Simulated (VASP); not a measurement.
# ZrSiO4 (Zircon) (I4_1/amd) in VASP: a series of runs

The runs below take ZrSiO4 (Zircon) through relaxation of cell and atoms, with PBEsol.

Everything below comes from runs of VASP 6.6.1. Logs are shortened: lines on timing, memory, paths and dates and some standing lists are left out, and cuts for length are marked.

## 1. Starting point

Symmetry: I4_1/amd, No. 141, tetragonal system. Conventional cell: a = 6.607 Å, b = 6.607 Å, c = 5.982 Å, α = 90.00°, β = 90.00°, γ = 90.00°. Zr (site symmetry -4m2) has 8 O at 2.13 to 2.27 Å as nearest neighbours. Si (site symmetry -4m2) has 4 O at 1.62 Å as nearest neighbours. O (site symmetry m) has 1 Si at 1.62 Å as nearest neighbours.

## 2. Relaxation of cell and atoms, PBEsol

INCAR

```
ALGO = Normal ; EDIFF = 1E-6
EDIFFG = -0.01 ; ENCUT = 600
GGA = PS ; IBRION = 2
ISIF = 3 ; ISMEAR = 0
KPAR = 4 ; LASPH = T
LCHARG = F ; LREAL = F
LWAVE = F ; NELM = 80
NSW = 90 ; PREC = Accurate
SIGMA = 0.03
```

KPOINTS

```
k-points
0
Gamma
  6 6 6
```

POSCAR

```
ZrSiO4
1.0
   -3.3035000000      3.3035000000      2.9910000000
    3.3035000000     -3.3035000000      2.9910000000
    3.3035000000      3.3035000000     -2.9910000000
Zr Si O
2 2 8
Direct
    0.7500000000      0.2500000000      0.5000000000
    0.0000000000      0.0000000000      0.0000000000
    0.2500000000      0.7500000000      0.5000000000
    0.5000000000      0.5000000000      0.0000000000
    0.1364000000      0.3203000000      0.8161000000
    0.0703000000      0.7542000000      0.6839000000
    0.5042000000      0.3203000000      0.1839000000
    0.0703000000      0.3864000000      0.3161000000
    0.6136000000      0.9297000000      0.6839000000
    0.6797000000      0.8636000000      0.1839000000
    0.2458000000      0.9297000000      0.3161000000
    0.6797000000      0.4958000000      0.8161000000
```

Potentials or basis: VASP PAW PBE potentials, release 64 (Zr_sv, Si, O).

On the command line:

```sh
$ cat potpaw_PBE.64/Zr_sv/POTCAR potpaw_PBE.64/Si/POTCAR potpaw_PBE.64/O/POTCAR > POTCAR
$ mpirun -np 4 vasp_std > vasp.out
```

OUTCAR:

```text
EDIFF = 1E-6
   EDIFFG = -0.01
   ENCUT = 600
   GGA = PS
   IBRION = 2
   ISIF = 3
   ISMEAR = 0
   LASPH = T
   LREAL = F
   NELM = 80
   NSW = 90
   PREC = Accurate

 ion  position               nearest neighbor table
   1  0.750  0.250  0.500-   5 2.13  10 2.13   7 2.13  12 2.13   6 2.27  11 2.27   9 2.27   8 2.27
                             3 2.99   3 2.99   2 3.63   2 3.63   2 3.63   2 3.63
   2  0.000  0.000  0.000-   8 2.13   9 2.13   6 2.13  11 2.13   7 2.27  12 2.27   5 2.27  10 2.27
                             4 2.99   4 2.99   1 3.63   1 3.63   1 3.63   1 3.63
   3  0.250  0.750  0.500-   6 1.62  11 1.62   9 1.62   8 1.62   1 2.99   1 2.99
   4  0.500  0.500  0.000-   7 1.62  12 1.62  10 1.62   5 1.62   2 2.99   2 2.99
   5  0.136  0.320  0.816-   4 1.62   1 2.13   2 2.27
   6  0.070  0.754  0.684-   3 1.62   2 2.13   1 2.27
   7  0.504  0.320  0.184-   4 1.62   1 2.13   2 2.27
   8  0.070  0.386  0.316-   3 1.62   2 2.13   1 2.27
   9  0.614  0.930  0.684-   3 1.62   2 2.13   1 2.27
  10  0.680  0.864  0.184-   4 1.62   1 2.13   2 2.27
  11  0.246  0.930  0.316-   3 1.62   2 2.13   1 2.27
  12  0.680  0.496  0.816-   4 1.62   1 2.13   2 2.27

  LATTYP: Found a body centered tetragonal cell.
 ALAT       =     6.6070000000
 C/A-ratio  =     0.9054033601

  Lattice vectors:

 A1 = (  -3.3035000000,   3.3035000000,   2.9910000000)
 A2 = (   3.3035000000,  -3.3035000000,   2.9910000000)
 A3 = (   3.3035000000,   3.3035000000,  -2.9910000000)

Analysis of symmetry for initial positions (statically):
=====================================================================
 Subroutine PRICEL returns:
 Original cell was already a primitive cell.

 Routine SETGRP: Setting up the symmetry group for a
 body centered tetragonal supercell.

 Subroutine GETGRP returns: Found 16 space group operations
 (whereof  8 operations were pure point group operations)
 out of a pool of 16 trial point group operations.

The static configuration has the point symmetry D_2d.
 The point group associated with its full space group is D_4h.

Analysis of symmetry for dynamics (positions and initial velocities):
=====================================================================
 Subroutine PRICEL returns:
 Original cell was already a primitive cell.

 Routine SETGRP: Setting up the symmetry group for a
 body centered tetragonal supercell.

 Subroutine GETGRP returns: Found 16 space group operations
 (whereof  8 operations were pure point group operations)
 out of a pool of 16 trial point group operations.

The dynamic configuration has the point symmetry D_2d.
 The point group associated with its full space group is D_4h.

 Subroutine INISYM returns: Found 16 space group operations
 (whereof  8 operations are pure point group operations),
 and found     1 'primitive' translations

----------------------------------------------------------------------------------------

                                     Primitive cell

  volume of cell :     130.5645

  direct lattice vectors                    reciprocal lattice vectors
    -3.303500000  3.303500000  2.991000000     0.000000000  0.151354624  0.167168171
     3.303500000 -3.303500000  2.991000000     0.151354624  0.000000000  0.167168171
     3.303500000  3.303500000 -2.991000000     0.151354624  0.151354624  0.000000000

  length of vectors
     5.547279108  5.547279108  5.547279108     0.225507028  0.225507028  0.214047762

  position of ions in fractional coordinates (direct lattice)
     0.750000000  0.250000000  0.500000000
     0.000000000  0.000000000  0.000000000
     0.250000000  0.750000000  0.500000000
     0.500000000  0.500000000  0.000000000
     0.136400000  0.320300000  0.816100000
     0.070300000  0.754200000  0.683900000
     0.504200000  0.320300000  0.183900000
     0.070300000  0.386400000  0.316100000
     0.613600000  0.929700000  0.683900000
     0.679700000  0.863600000  0.183900000
     0.245800000  0.929700000  0.316100000
     0.679700000  0.495800000  0.816100000

  ion indices of the primitive-cell ions
   primitive index   ion index
                 1           1
                 2           2
                 3           3
                 4           4
                 5           5
                 6           6
                 7           7
                 8           8
                 9           9
                10          10
                11          11
                12          12

----------------------------------------------------------------------------------------

 KPOINTS: k-points

Automatic generation of k-mesh.
 Grid dimensions read from file:
 generate k-points for:    6    6    6

 Generating k-lattice:

  Cartesian coordinates                     Fractional coordinates (reciprocal lattice)
     0.000000000  0.025225771  0.027861362     0.166666667  0.000000000 -0.000000000
     0.025225771  0.000000000  0.027861362     0.000000000  0.166666667 -0.000000000
     0.025225771  0.025225771  0.000000000     0.000000000  0.000000000  0.166666667

  Length of vectors
     0.037584505  0.037584505  0.035674627

  Shift w.r.t. Gamma in fractional coordinates (k-lattice)
     0.000000000  0.000000000  0.000000000

 Subroutine IBZKPT returns following result:
 ===========================================

 Found     30 irreducible k-points:

 Following reciprocal coordinates:
            Coordinates               Weight
  0.000000  0.000000  0.000000      1.000000
  0.166667  0.000000  0.000000      8.000000
  0.333333  0.000000  0.000000      8.000000
  0.500000  0.000000  0.000000      4.000000
  0.166667  0.166667  0.000000      8.000000
  0.333333  0.166667 -0.000000     16.000000
[... 16 lines left out ...]
 -0.333333 -0.333333  0.166667      8.000000
 -0.166667 -0.333333  0.166667      8.000000
 [... further k-points ...]
   k-points           NKPTS =     30   k-points in BZ     NKDIM =     30   number of bands    NBANDS=     48
   number of dos      NEDOS =    301   number of ions     NIONS =     12
   total plane-waves  NPLWV = 110592
   dimension x,y,z NGX =    48 NGY =   48 NGZ =   48
   dimension x,y,z NGXF=    96 NGYF=   96 NGZF=   96
   ions per type =               2   2   8
   NGX,Y,Z   is equivalent  to a cutoff of  14.39, 14.39, 14.39 a.u.
   NGXF,Y,Z  is equivalent  to a cutoff of  28.77, 28.77, 28.77 a.u.
 SYSTEM =  unknown system
   PREC   = accura    normal or accurate (medium, high low for compatibility)
   ISTART =      0    job   : 0-new  1-cont  2-samecut
   ICHARG =      2    charge: 1-file 2-atom 10-const
   ISPIN  =      1    spin polarized calculation?
   LNONCOLLINEAR =      F non collinear calculations
   LSORBIT =      F    spin-orbit coupling
   LASPH  =      T    aspherical Exc in radial PAW
   ENCUT  =  600.0 eV  44.10 Ry    6.64 a.u.  11.08 11.08 11.08*2*pi/ulx,y,z
   NELM   =     80;   NELMIN=  2; NELMDL= -5     # of ELM steps
   EDIFF  = 0.1E-05   stopping-criterion for ELM
   LREAL  =      F    real-space projection
   EDIFFG = -.1E-01   stopping-criterion for IOM
   NSW    =     90    number of steps for IOM
   IBRION =      2    ionic relax: 0-MD 1-quasi-New 2-CG
   NFREE  =      1    steps in history (QN), initial steepest desc. (CG)
   ISIF   =      3    stress and relaxation
   ISYM   =      2    0-nonsym 1-usesym 2-fastsym
   POTIM  = 0.5000    time-step for ionic-motion
   TEBEG  =    0.0;   TEEND  =   0.0 temperature during run
   PSTRESS=    0.0 pullay stress
   NELECT =      80.0000    total number of electrons
   NUPDOWN=      -1.0000    fix difference up-down
   EMIN   =  10.00;   EMAX   =-10.00  energy-range for DOS
   EFERMI =   0.00;   METHOD = LEGACY
   ISMEAR =     0;   SIGMA  =   0.03  broadening in eV -4-tet -1-fermi 0-gaus
   EFERMI_NEDOS =   21; number of points for ismear=-14 and -15
   IALGO  =     38    algorithm
   IMIX   =      4    mixing-type and parameters
     AMIX     =   0.40;   BMIX     =  1.00
     AMIX_MAG =   1.60;   BMIX_MAG =  1.00
  volume/ion in A,a.u.               =      10.88        73.42
  Fermi-wavevector in a.u.,A,eV,Ry     =   1.390475  2.627617 26.305782  1.933420
  Thomas-Fermi vector in A             =   2.514406
   LORBIT       =      0    0 simple, 1 ext, 2 COOP (PROOUT), +10 PAW based schemes
   GGA     = PS    functional components
   LHFCALC =     F    Hartree Fock is set to
   AEXX    =    0.0000 exact exchange contribution
   IVDW    =     0    specifies the selected vdW correction
   LEPSILON=     F    determine dielectric tensor
   LRPA    =     F    only Hartree local field effects (RPA)
 conjugate gradient relaxation of ions
 non-spin polarized calculation
 Gauss-broadening in eV      SIGMA  =   0.03
  energy-cutoff  :      600.00
  volume of cell :      130.56
 maximum number of plane-waves:      4392
 NGX is ok and might be reduce to    48
   NGX = 23   NGY = 23   NGZ = 23

--------------------------------------- Ionic step        1  -------------------------------------------

 number of electron      80.0000005 magnetization

 Free energy of the ion-electron system (eV)
  ---------------------------------------------------
  ext. energy  EPLUGINS =         0.00000000
  ---------------------------------------------------
  free energy    TOTEN  =      -109.91941894 eV

  energy without entropy =     -109.91941894  energy(sigma->0) =     -109.91941894

------------------------ aborting loop because EDIFF is reached ----------------------------------------

  FORCE on cell =-STRESS in cart. coord.  units (eV):
  Direction    XX          YY          ZZ          XY          YZ          ZX
  --------------------------------------------------------------------------------------
  -------------------------------------------------------------------------------------
  Total        1.0330042      1.0330042      1.1859577      0.0000000      0.0000000      0.0000000
  in kB       12.6761577     12.6761577     14.5530740      0.0000000      0.0000000      0.0000000
  external PRESSURE =      13.3017965 kB  Pullay stress =       0.0000000 kB
[... 353 lines left out ...]
  energy  without entropy=     -109.9375174347  energy(sigma->0) =     -109.93751743

--------------------------------------- Ionic step        9  -------------------------------------------

 number of electron      80.0000006 magnetization

 Free energy of the ion-electron system (eV)
  ---------------------------------------------------
  ext. energy  EPLUGINS =         0.00000000
  ---------------------------------------------------
  free energy    TOTEN  =      -109.93758719 eV

  energy without entropy =     -109.93758719  energy(sigma->0) =     -109.93758719

 E-fermi :   4.7492     XC(G=0): -11.2814

 val. band max:        4.6262503503   @ k =   0.0000   0.0000   0.0000
 cond. band min:       9.3392928056   @ k =   0.3333   0.1667   0.1667
 fundamental gap:      4.7130424554
 Fermi energy:         4.7491763274

 k-point     1 :       0.0000    0.0000    0.0000
  band No.  band energies     occupation
      1     -42.7700      2.00000
      2     -42.7408      2.00000
      3     -21.1164      2.00000
      4     -21.1164      2.00000
      5     -20.9897      2.00000
      6     -20.9429      2.00000
[... 1213 lines left out ...]
     47      11.8209      0.00000
     48      11.9116      0.00000

 [... further k-points ...]

------------------------ aborting loop because EDIFF is reached ----------------------------------------

  FORCE on cell =-STRESS in cart. coord.  units (eV):
  Direction    XX          YY          ZZ          XY          YZ          ZX
  --------------------------------------------------------------------------------------
  -------------------------------------------------------------------------------------
  Total        0.0067236      0.0067236      0.0002090      0.0000000     -0.0000000      0.0000000
  in kB        0.0822622      0.0822622      0.0025570      0.0000000     -0.0000000      0.0000000
  external PRESSURE =       0.0556938 kB  Pullay stress =       0.0000000 kB
[... 27 lines left out ...]
  FREE ENERGIE OF THE ION-ELECTRON SYSTEM (eV)
  ---------------------------------------------------
  free  energy   TOTEN  =      -109.9375871899 eV

  energy  without entropy=     -109.9375871899  energy(sigma->0) =     -109.93758719

 reached required accuracy - stopping structural energy minimisation
```

Wall time 3.7 min (4 MPI ranks of Intel Xeon 6975P-C (Granite Rapids), shared host); peak memory 0.45 GiB.

What came out:

```yaml
Free_energy: -109.9376 eV
Relaxed_volume: 10.91 Å³/atom
Relaxed_cell: a = 5.553 Å, b = 5.553 Å, c = 5.553 Å, α = 106.88°, β = 106.88°, γ = 114.79°
Space_group_after_relaxing_to_0.05_Å: I4_1/amd (No. 141)
Energy_gained_by_relaxing: 1.5 meV/atom
Ionic_steps: 9
Pressure_after_relaxing: 0.0 GPa
Band_gap_on_the_k_mesh: 4.71 eV, indirect (least direct gap 4.96 eV)
```

Forces in eV/Å, atoms in the order of the input:
```
Zr   0.000  0.000  0.000
Zr   0.000  0.000  0.000
Si   0.000  0.000  0.000
Si   0.000  0.000  0.000
O    0.000 -0.002 -0.001
O    0.002  0.000 -0.001
O    0.000  0.002 -0.001
O   -0.002  0.000 -0.001
O    0.000  0.002  0.001
O    0.002  0.000  0.001
O    0.000 -0.002  0.001
O   -0.002  0.000  0.001
```

The path:
| step | energy change (eV) | largest force (eV/Å) | pressure (GPa) | volume (Å³) |
| --- | --- | --- | --- | --- |
| 1 | 0.0000 | 0.4828 | 1.33 | 130.56 |
| 2 | 0.0473 | 0.8315 | -3.44 | 132.28 |
| 3 | -0.0174 | 0.0371 | -0.40 | 131.14 |
| 4 | -0.0174 | 0.0422 | -0.35 | 131.13 |
| 5 | -0.0178 | 0.0172 | 0.31 | 130.74 |
| 6 | -0.0179 | 0.0202 | 0.12 | 130.86 |
| 7 | -0.0181 | 0.0195 | 0.00 | 130.92 |
| 8 | -0.0181 | 0.0244 | -0.03 | 130.94 |
| 9 | -0.0182 | 0.0026 | 0.01 | 130.95 |

Final structure:
```
Zr Si O
1.0
    -3.30766    3.30766    2.99235
     3.30766   -3.30766    2.99235
     3.30766    3.30766   -2.99235
Zr Si O
2 2 8
Direct
  0.75000 0.25000 0.50000
  0.00000 0.00000 0.00000
  0.25000 0.75000 0.50000
  0.50000 0.50000 0.00000
  0.13438 0.31896 0.81542
  0.06896 0.75355 0.68458
  0.50355 0.31896 0.18458
  0.06896 0.38438 0.31542
  0.61562 0.93104 0.68458
  0.68104 0.86562 0.18458
  0.24645 0.93104 0.31542
  0.68104 0.49645 0.81542
```

Levels at points of the mesh, in eV from the valence-band top:
```csv
k point,band 37,band 38,band 39,band 40,band 41,band 42,band 43,band 44
"(0.00, 0.00, 0.00)",-0.56,-0.54,-0.54,0.00,4.96,5.37,5.41,5.41
"(0.50, 0.00, 0.00)",-0.97,-0.83,-0.26,-0.18,4.91,5.13,5.82,5.92
"(0.50, 0.50, 0.00)",-0.94,-0.94,-0.62,-0.62,4.75,4.75,5.77,5.77
"(0.50, 0.50, 0.50)",-1.11,-1.11,-0.77,-0.77,5.51,5.51,5.86,5.86
```

Caveat: the PAW data sets were made with another functional, which shifts forces and pressure a little.

## 3. Relaxation of cell and atoms, PBEsol

This run uses another cell than the first one, of 10.91 Å³/atom, 1.003 times its volume.

INCAR: that of step 2 with these lines changed.

```diff
@@ -1,3 +1,3 @@
-ALGO = Normal ; EDIFF = 1E-6
-EDIFFG = -0.01 ; ENCUT = 600
+ALGO = Normal ; EDIFF = 1E-7
+EDIFFG = -0.005 ; ENCUT = 600
 GGA = PS ; IBRION = 2
```

KPOINTS is that of step 2.

POSCAR

```
ZrSiO4                                  
1.0
   -3.3076630809      3.3076630809      2.9923513824
    3.3076630809     -3.3076630809      2.9923513824
    3.3076630809      3.3076630809     -2.9923513824
  Zr              Si              O             
     2     2     8
Direct
     0.7500000000000000    0.2500000000000000    0.5000000000000000
     0.0000000000000000    0.0000000000000000    0.0000000000000000
     0.2500000000000000    0.7500000000000000    0.5000000000000000
     0.5000000000000000    0.5000000000000000    0.0000000000000000
     0.1343814750860391    0.3189645005411444    0.8154169745448945
     0.0689645005411445    0.7535475259962428    0.6845830254551055
     0.5035475259962428    0.3189645005411444    0.1845830254551053
     0.0689645005411445    0.3843814750860391    0.3154169745448946
     0.6156185249139607    0.9310354994588554    0.6845830254551055
     0.6810354994588554    0.8656185249139607    0.1845830254551053
     0.2464524740037573    0.9310354994588554    0.3154169745448946
     0.6810354994588554    0.4964524740037573    0.8154169745448945
```

Potentials or basis: VASP PAW PBE potentials, release 64 (Zr_sv, Si, O).

On the command line:

```sh
$ cat potpaw_PBE.64/Zr_sv/POTCAR potpaw_PBE.64/Si/POTCAR potpaw_PBE.64/O/POTCAR > POTCAR
$ mpirun -np 4 vasp_std > vasp.out
```

It took 57 s on 4 MPI ranks of Intel Xeon 6975P-C (Granite Rapids), shared host; peak memory 0.43 GiB.

Results (log left out):

```yaml
Free_energy: -109.9388 eV
Pressure_after_relaxing: 0.0 GPa
Band_gap_on_the_k_mesh: 4.71 eV, indirect (least direct gap 4.96 eV)
```

Forces in eV/Å, atoms in the order of the input:
```
Zr   0.000  0.000  0.000
Zr   0.000  0.000  0.000
Si   0.000  0.000  0.000
Si   0.000  0.000  0.000
O    0.000 -0.002 -0.001
O    0.002  0.000 -0.001
O    0.000  0.002 -0.001
O   -0.002  0.000 -0.001
O    0.000  0.002  0.001
O    0.002  0.000  0.001
O    0.000 -0.002  0.001
O   -0.002  0.000  0.001
```

Final structure:
```yaml
crystal:
  lattice:
    - [-3.30766, 3.30766, 2.99235]
    - [3.30766, -3.30766, 2.99235]
    - [3.30766, 3.30766, -2.99235]
  atoms:
    - { symbol: Zr, position: [0.75000, 0.25000, 0.50000] }
    - { symbol: Zr, position: [0.00000, 0.00000, 0.00000] }
    - { symbol: Si, position: [0.25000, 0.75000, 0.50000] }
    - { symbol: Si, position: [0.50000, 0.50000, 0.00000] }
    - { symbol: O, position: [0.13438, 0.31896, 0.81542] }
    - { symbol: O, position: [0.06896, 0.75355, 0.68458] }
    - { symbol: O, position: [0.50355, 0.31896, 0.18458] }
    - { symbol: O, position: [0.06896, 0.38438, 0.31542] }
    - { symbol: O, position: [0.61562, 0.93104, 0.68458] }
    - { symbol: O, position: [0.68104, 0.86562, 0.18458] }
    - { symbol: O, position: [0.24645, 0.93104, 0.31542] }
    - { symbol: O, position: [0.68104, 0.49645, 0.81542] }
```

Levels at points of the mesh, in eV from the valence-band top:
| k point | band 38 | band 39 | band 40 | band 41 | band 42 | band 43 |
| --- | --- | --- | --- | --- | --- | --- |
| (0.00, 0.00, 0.00) | -0.54 | -0.54 | 0.00 | 4.96 | 5.37 | 5.41 |
| (0.50, 0.00, 0.00) | -0.83 | -0.26 | -0.18 | 4.91 | 5.13 | 5.82 |
| (0.50, 0.50, 0.00) | -0.94 | -0.62 | -0.62 | 4.75 | 4.75 | 5.77 |
| (0.50, 0.50, 0.50) | -1.11 | -0.77 | -0.77 | 5.51 | 5.51 | 5.86 |

Caveat: the relaxation stopped at its first step, so nothing moved; the PAW data sets were made with another functional, which shifts forces and pressure a little.
